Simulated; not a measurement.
Rb2MgH4, one structure, two calculations

Cell: a computed structure from the Materials Project (it need not be an observed phase), atoms as given.

```cif
data_Rb2MgH4
_symmetry_space_group_name_H-M 'Pnma'
_symmetry_Int_Tables_number 62
_cell_length_a 8.7703
_cell_length_b 8.2496
_cell_length_c 10.6360
_cell_angle_alpha 90.000
_cell_angle_beta 90.000
_cell_angle_gamma 90.000
loop_
_atom_site_label
_atom_site_type_symbol
_atom_site_symmetry_multiplicity
_atom_site_Wyckoff_symbol
_atom_site_fract_x
_atom_site_fract_y
_atom_site_fract_z
Rb1 Rb 4 c 0.9894 0.7500 0.7608
Rb2 Rb 4 c 0.2437 0.2500 0.8332
Mg Mg 4 c 0.2409 0.2500 0.4860
H13 H 4 c 0.0499 0.2500 0.5579
H14 H 4 c 0.0936 0.7500 0.0920
H15 H 8 d 0.2435 0.5838 0.8648
```

One atom of each set is listed.

First run. Computed with an electronic-structure code: DFT, PBE, plane waves and PAW, scalar-relativistic, 420 eV cutoff, Γ-centred 3×4×3 k-points, Fermi–Dirac smearing 0.02 eV.

| site | V_zz (10²¹ V/m²) | η |
| --- | --- | --- |
| Rb1 | -7.71 | 0.90 |
| Rb2 | 3.95 | 0.87 |
| Mg | 1.33 | 0.41 |
| H13 | 0.50 | 0.09 |
| H14 | 0.48 | 0.17 |
| H15 | 0.39 | 0.03 |

Second run. The same atoms and settings, except that the gradients are read without the response of the frozen cores to their surroundings (frozen_core: stored), which the first run includes.

**Question.** What does the second run give?

**Answer.** 

```
site   V_zz     η  change of V_zz
 Rb1  -7.49  0.90           +0.22
 Rb2   3.81  0.89           -0.14
  Mg   1.36  0.40           +0.03
 H13   0.50  0.09            0.00
 H14   0.48  0.17            0.00
 H15   0.39  0.03            0.00
```

The largest change of V_zz is on Rb1, from -7.71 to -7.49. In per cent, |V_zz| changes by -4 to -3 on Rb, +2 on Mg, 0 on H (all sites that start above 0.5).

Without spin–orbit coupling (the program notes it for Rb) the gradients can shift by some per cent, and by up to a factor of two, as the program warns.

Of two timed runs behind this (inputs of 28 atoms), the shorter took 78 s of wall time and the longer 84 s, on one thread of Arm Neoverse V1. Launch command: `dft run input.yaml --threads 1 --pin off --max-ram 2560MiB --backend cpu --events-out ev --progress --plain --runs-dir out`. The hosts were shared, and the program was a development build.
